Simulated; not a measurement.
Cell and atoms are relaxed with the symmetry kept. Start:

```cif
data_structure
_symmetry_space_group_name_H-M 'I4/mmm'
_symmetry_Int_Tables_number 139
_cell_length_a 3.9528
_cell_length_b 3.9528
_cell_length_c 12.8384
_cell_angle_alpha 90.000
_cell_angle_beta 90.000
_cell_angle_gamma 90.000
_cell_volume 200.60
loop_
_atom_site_label
_atom_site_type_symbol
_atom_site_symmetry_multiplicity
_atom_site_Wyckoff_symbol
_atom_site_fract_x
_atom_site_fract_y
_atom_site_fract_z
_atom_site_occupancy
K1 K 4 e 0.50000 0.50000 0.15740 1
Ni1 Ni 2 a 0.00000 0.00000 0.00000 1
O1 O 4 e 0.50000 0.50000 0.36860 1
```

Method: DFT PBE, scalar-relativistic, plane waves, PAW.

Settings: cutoff 420 eV, Γ-centred mesh 10×10×10 on the computed 5-atom cell, Gaussian smearing of 0.02 eV; collinear spin from starting moments 0 0 1.31 0.33 0.33 μB.

Problem. What does it relax to?

Solution. The volume goes up by 0.59 Å³/atom to 20.65 Å³/atom, and the energy falls by 5.0 meV/atom. The cell ends with a moment of 2.00 μB (only this magnetic start was tried). Final structure:
```
K Ni O
1.0
    -2.00799    2.00799    6.40208
     2.00799   -2.00799    6.40208
     2.00799    2.00799   -6.40208
K Ni O
2 1 2
Direct
  0.65273 0.65273 0.00000
  0.34727 0.34727 0.00000
  0.00000 0.00000 0.00000
  0.86721 0.86721 0.00000
  0.13279 0.13279 0.00000
```

The cell holds one magnetic atom, so it can only be ferromagnetic; an antiferromagnetic order may lie lower.

Timing: a run of the PBE cell relaxation behind this (5 atoms in its input) took 1.9 min on one thread of AMD EPYC 9R45 (Zen 5), with a peak memory of 0.81 GiB. The command was `dft run input.yaml --threads 1 --pin off --max-ram 3072MiB --backend cpu --events-out ev --progress --plain --runs-dir out`. The host was shared, and the program was a development build.
